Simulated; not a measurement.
AlMo4S8: do the settings matter for the field gradients?

Cell: a structure deposited in the COD, atoms as given.

Space group F-43m (No. 216); a = 9.7185 Å.

```
site  Wyckoff  site symmetry       x       y       z
  Al       4a           -43m  0.0000  0.0000  0.0000
  Mo      16e            .3m  0.3972  0.6028  0.6028
  S6      16e            .3m  0.6345  0.3655  0.3655
 S10      16e            .3m  0.6337  0.3663  0.8663
```

One atom of each set is listed; the run and its k-mesh use a cell of 13 atoms with edges of 6.87, 6.87, 6.87 Å.

Reference run. The numbers come from a DFT calculation (PBE, plane waves and PAW, scalar-relativistic, 420 eV cutoff, Γ-centred 6×6×6 k-points, Fermi–Dirac smearing 0.05 eV).

Problem. The input is changed as follows: `basis.ecutwfc`: not typed → 50 eV; `scf.max_iter`: not typed → 75. What happens to V_zz (10²¹ V/m²) and η?

Solution. 

| site | V_zz reference | η reference | V_zz changed | η changed |
| --- | --- | --- | --- | --- |
| Mo | 0.99 | 0.00 | -4.14 | 0.00 |
| S6 | -3.86 | 0.00 | -3.23 | 0.00 |
| S10 | 2.53 | 0.00 | 1.64 | 0.00 |

The largest change of V_zz is on Mo, from 0.99 to -4.14. In per cent, |V_zz| changes by -35 to -16 on S (all sites that start above 2). V_zz changes sign on Mo (same axis). Sites without a gradient aren't listed. At these positions the changed run has forces up to 24.2 eV/Å, so its atoms aren't at their own equilibrium. Its pressure is -91 GPa, against 2 GPa in the reference run. SCF iterations: 7 and 18. New warnings: cutoff below recommended. The changed input holds a cutoff far too low, so its numbers aren't properties of the crystal.

On the reference run: The largest force is 0.3 eV/Å, so the atoms aren't at the calculated equilibrium and relaxing them would move these values. The run finds no gap above 0.1 eV (a metal, or nearly one), so the gradients can move by 10 % or more with the k-mesh. Without spin–orbit coupling (the program notes it for Mo) the gradients can shift by some per cent, and by up to a factor of two, as the program warns.

Of two timed runs behind this (inputs of 13 atoms), the shorter took 6.9 s of wall time and the longer 30 s, on one thread of Arm Neoverse V1. Launch command: `dft run input.yaml --threads 1 --pin off --max-ram 2560MiB --backend cpu --events-out ev --progress --plain --runs-dir out`. The hosts were shared with other jobs. The program was a development build.
